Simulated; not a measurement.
## AlGaN2: random displacements

Level of theory: DFT PBE, scalar-relativistic, plane waves, PAW. The runs took a 420 eV cutoff, a Γ-centred 12×12×6 mesh and Gaussian smearing (0.05 eV). No spin polarisation. Energies are free energies at this smearing, counted from the undisturbed cell; pressure is positive in compression.

The starting cell (relaxed at this level; it needn't be the usual structure):

```
CELL_PARAMETERS angstrom
3.17222 0.00000 0.00000
-1.58611 2.74722 0.00000
0.00000 0.00000 5.14278
ATOMIC_POSITIONS crystal
Al 0.00000 0.00000 0.99930
Ga 0.66667 0.33333 0.49727
N 0.66667 0.33333 0.11166
N 0.00000 0.00000 0.62817
```

The atoms are displaced (Å, in the unstrained cell):

```
atom ux uy uz
 Al1   0.197  -0.345   0.432
 Ga2   0.396   0.566   0.007
  N3  -0.568  -0.112  -0.472
  N4  -0.025  -0.109   0.033
```

Strain (Voigt, engineering shear): (0.0476, 0.0337, -0.0479, 0.0500, 0.0516, 0.0330).

What are the energy change, the stress and the forces?

ΔE = 2627.5 meV/atom; stress (xx, yy, zz, yz, xz, xy; compression positive) (21.47, 109.01, 46.17, 20.79, -25.02, 9.10) GPa; gap on the mesh 0.15 eV.
```
atom Fx (eV/Å) Fy Fz
 Al1      -8.91   -9.23  -3.09
 Ga2       6.55  -20.64  -5.24
  N3       8.92   11.12   0.89
  N4      -6.55   18.75   7.44
```

Cost: 1 run of about 0.29 core-minutes, on Intel Xeon 6975P-C (Granite Rapids) (shared hosts).